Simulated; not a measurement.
# Point defect: Fe on a Ca site in CaO

Computed with an electronic-structure code, DFT PBE, scalar-relativistic, plane waves, PAW. Run with 420 eV cutoff, 2×2×2 k-mesh, shifted by half a step, Gaussian smearing of 0.01 eV, collinear spin.

Host crystal, relaxed:

```yaml
crystal:
  lattice:
    - [0.00000, 2.41539, 2.41539]
    - [2.41539, 0.00000, 2.41539]
    - [2.41539, 2.41539, 0.00000]
  atoms:
    - { symbol: Ca, position: [0.00000, 0.00000, 0.00000] }
    - { symbol: O, position: [0.50000, 0.50000, 0.50000] }
```

Supercell of 32 atoms, rows in host cell vectors: 1 -3 1; -3 1 1; 1 1 -3. Atoms relax at the host's cell, keeping the symmetry that the supercell leaves at the site. The cell is small, so energies carry finite-size errors of tenths of an eV. The host's Kohn–Sham gap is 3.66 eV. Atoms are taken from and returned to the elements' standard states. Charged cells are corrected for image charges with the computed static dielectric tensor (mean 16.7) and aligned with the host's potential at far atoms (alignment terms reach 0.15 eV; the program doubts the alignment in some charges, where it is up to 0.15 eV). No band-filling term is added, and the Fermi level counts from the host's valence band top.

Defect: Fe on a Ca site at (0.000, 0.000, 0.000) of the host cell.

Question: What is the formation energy of the neutral defect?

Answer: 5.05 eV.

Question: Does the neutral defect carry a moment, and how do its surroundings relax?

Answer: It changes the cell's moment by 4.00 μB. The nearest neighbours before are 6 O at 2.42 Å; after relaxation the atoms near the site are 6 O at 2.35 Å; the largest move is 0.07 Å.

Question: Charges +1, 0, -1 were computed. Which is stable where in the gap?

Answer: Among the charges computed the stable one is +1 at the valence band top, changing to 0 at 1.88 eV, changing to -1 at 2.99 eV. In charge 0, -1 the cell has partly filled bands: a level of the defect may be part filled, the carrier may sit in the host's bands, or levels may cross between the k points, so transitions that involve it are doubtful. Levels between neighbouring charges: (+1/0) 1.88 eV, (0/-1) 2.99 eV.

Cost: 7 of the runs behind this needed 3.3 to 39 s of wall time each (median 27 s), on 1 to 4 threads of Arm Neoverse V2 or Intel Xeon Platinum 8488C (Sapphire Rapids), where recorded. For example: PBE single point, 3.3 s on 4 threads; PBE relaxation (3 runs), 27 to 32 s each on 4 threads. Each time covers all that its run computed. Some machines were shared, and the program was a development build.
